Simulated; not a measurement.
**LaAg, one cell by several methods**

```xyz
2
Lattice="3.8080 0.0000 0.0000 0.0000 3.8080 0.0000 0.0000 0.0000 3.8183" Properties=species:S:1:pos:R:3 pbc="T T T"
La    1.9040    1.9040    1.9091
Ag    0.0000    0.0000    0.0000
```

Atoms are numbered in the order listed.

The cell is the one relaxed in the Materials Project (mp-1948), not relaxed further here; entries there can be hypothetical.

No spin–orbit coupling, which matters for the heavy atoms here.

All numbers are computed: DFT, PBEsol, PAW with the program's default frozen-core files, scalar-relativistic; DFT, PBEsol, all-electron PAW with datasets made for the crystal, scalar-relativistic; DFT, PBEsol, all-electron LAPW, scalar-relativistic.

For PAW: a Γ-centred 10×10×10 k mesh, Fermi–Dirac smearing of 0.05 eV, cutoff 420 eV, no spin polarisation; the PAW files were made with PBE, and the program remakes their frozen cores for this functional. The crystal-made all-electron datasets (AE datasets) take a cutoff of 260 eV at this cell. LAPW targets a basis error of 1 meV/atom. The runs share mesh, smearing and spin set-up. Plane-wave (PAW) pressures include the program's estimate of the Pulay term.

Stress and pressure are positive in compression.

Levels count from the Fermi level.

```json
{"quantity": "pressure (GPa)", "PAW": "-2.42", "AE datasets": "-2.41", "LAPW": "-2.41"}
{"quantity": "highest filled level at Z (eV)", "PAW": "-0.098", "AE datasets": "-0.100", "LAPW": "-0.100"}
{"quantity": "lowest empty level at Z (eV)", "PAW": "1.383", "AE datasets": "1.381", "LAPW": "1.381"}
{"quantity": "highest filled level at M (eV)", "PAW": "-2.554", "AE datasets": "-2.555", "LAPW": "-2.555"}
{"quantity": "lowest empty level at M (eV)", "PAW": "0.830", "AE datasets": "0.839", "LAPW": "0.839"}
{"quantity": "highest filled level at X (eV)", "PAW": "-0.087", "AE datasets": "-0.089", "LAPW": "-0.089"}
{"quantity": "lowest empty level at X (eV)", "PAW": "1.346", "AE datasets": "1.343", "LAPW": "1.343"}
```

PAW's pressure differs from the LAPW value by about 0.01 GPa or less.

Cost: 3 timed runs behind this (inputs of 2 atoms) needed 19 to 39 s of wall time each, on one thread (processor not recorded). The program was a development build.
